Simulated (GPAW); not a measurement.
Here is a GPAW 26.7.0 calculation.

The input run.py:

```python
import numpy as np
from ase.dft.bandgap import bandgap
from ase.io import read, write
from ase.units import GPa
from gpaw import GPAW, PW, setup_paths
from gpaw.hyperfine import hyperfine_parameters

setup_paths.insert(0, '.')

atoms = read('POSCAR')
atoms.set_initial_magnetic_moments([0.0, 1.0])

calc = GPAW(mode=PW(600),
            xc='PBEsol',
            kpts={'size': (9, 9, 9), 'gamma': True},
            occupations={'name': 'fermi-dirac', 'width': 0.05},
            nbands=25,
            convergence={'density': 1e-05, 'energy': 1e-05},
            maxiter=150,
            txt='gpaw.txt')
atoms.calc = calc
energy = atoms.get_potential_energy()
forces = atoms.get_forces()
stress = atoms.get_stress()
calc.write('gs.gpw')
write('result.traj', atoms)
print(f'Energy: {energy:.6f} eV')
print('Forces (eV/A):')
print(forces.round(4))
print('Stress (GPa):', (stress / GPa).round(3))
print('Moments:', calc.get_magnetic_moments().round(3))
print('Fermi level:', round(calc.get_fermi_level(), 4), 'eV')
print(f'Gap: {bandgap(calc)[0]:.4f} eV, direct: {bandgap(calc, direct=True)[0]:.4f} eV')

mu_N = 3.15245125e-8  # eV/T
for core in (True, False):
    A = hyperfine_parameters(calc, exclude_core=not core)
    for a, A_vv in zip(atoms, A):
        iso = np.trace(A_vv) / 3
        dip = np.linalg.eigvalsh(A_vv - iso * np.eye(3))
        print('with core' if core else 'valence', a.symbol, f'contact field {iso / (2 * mu_N):.3f} T, dipolar',
              *(dip / (2 * mu_N)).round(3), 'T')
```

POSCAR

```
ZnNi
1.0
    2.9083000000      0.0000000000      0.0000000000
    0.0000000000      2.9083000000      0.0000000000
    0.0000000000      0.0000000000      2.9083000000
Zn Ni
1 1
Direct
    0.5000000000      0.5000000000      0.5000000000
    0.0000000000      0.0000000000      0.0000000000
```

Potentials or basis: PAW data sets generated in the run's folder for this functional, pw.

Launch:

```console
$ gpaw-setup -f PBEsol Ni Zn
$ OMP_NUM_THREADS=1 python run.py
```

(1) What does it give for the pressure?

(2) What does it give for the net moment?

(3) Estimate the band gap on the k mesh.

## Answers

(1) -9.5 GPa.

(2) 0.00 μB per cell.

(3) none (metal or under the smearing width).

Caveat: the dipolar part lacks the spin inside other atoms' spheres; the stock nickel data set gives pressures a few GPa off other programs.

The GPAW run behind this (2 atoms in its input) took 28 s (wall time) on one thread of AMD EPYC 9B45 (Zen 5). The host was shared with other jobs, which can slow a run.
